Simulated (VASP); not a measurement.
Something may be wrong with this VASP 6.6.1 calculation of LiO.

File INCAR:

```
SYSTEM = LiO
PREC = Accurate
ENCUT = 900
EDIFF = 1E-6
ISMEAR = -5
SIGMA = 0.05
LREAL = .False.
LASPH = .True.
NELM = 59
ALGO = Fast
ISIF = 2
LWAVE = .False.
LCHARG = .True.
GGA = PE
NBANDS = 12
```

KPOINTS

```
Automatic mesh
0
Gamma
  2 1 1
  0 0 0
```

Contents of POSCAR:

```
LiO
1.0
    2.6716060000      0.0000000000      0.0000000000
    0.0000000000      2.6716060000      0.0000000000
    0.0000000000      0.0000000000      2.1318820000
O Li
1 1
Direct
    0.5000000000      0.5000000000      0.5000000000
    0.0000000000      0.0000000000      0.0000000000
```

Potentials or basis: VASP PAW PBE potentials, release 64 (O, Li_sv).

Command:

```bash
$ cat potpaw_PBE.64/O/POTCAR potpaw_PBE.64/Li_sv/POTCAR > POTCAR
$ mpirun -np 1 vasp_std > vasp.out
```

OUTCAR:

```text
SYSTEM = LiO
   PREC = Accurate
   ENCUT = 900
   EDIFF = 1E-6
   ISMEAR = -5
   LREAL = .False.
   LASPH = .True.
   NELM = 59
   ISIF = 2
   GGA = PE
[... 116 lines left out ...]
|     EEEEEEE  RRRRRR   RRRRRR   OOOOOOO  RRRRRR      ###     ###     ###     |
|     E        R     R  R     R  O     O  R     R     ###     ###     ###     |
|     E        R     R  R     R  O     O  R     R     ###     ###     ###     |
|     EEEEE    RRRRRR   RRRRRR   O     O  RRRRRR       #       #       #      |
|     E        R   R    R   R    O     O  R   R                               |
|     E        R    R   R    R   O     O  R    R      ###     ###     ###     |
|     EEEEEEE  R     R  R     R  OOOOOOO  R     R     ###     ###     ###     |
|                                                                             |
|     IBZKPT: tetrahedron method fails for NKPT<4. NKPT = 2                   |
|                                                                             |
|       ---->  I REFUSE TO CONTINUE WITH THIS SICK JOB ... BYE!!! <----       |
|                                                                             |
 -----------------------------------------------------------------------------
```

On the terminal:

```text
POSCAR found type information on POSCAR O Li
 POSCAR found :  2 types and       2 ions
[... 36 lines left out ...]

1
```

Problem. How did it end, and where is the flaw?

Solution. The input was rejected before any iteration. The input holds a flaw that was put in on purpose: tetrahedra on too few k points (ISMEAR = -5; k = 2 × 1 × 1).
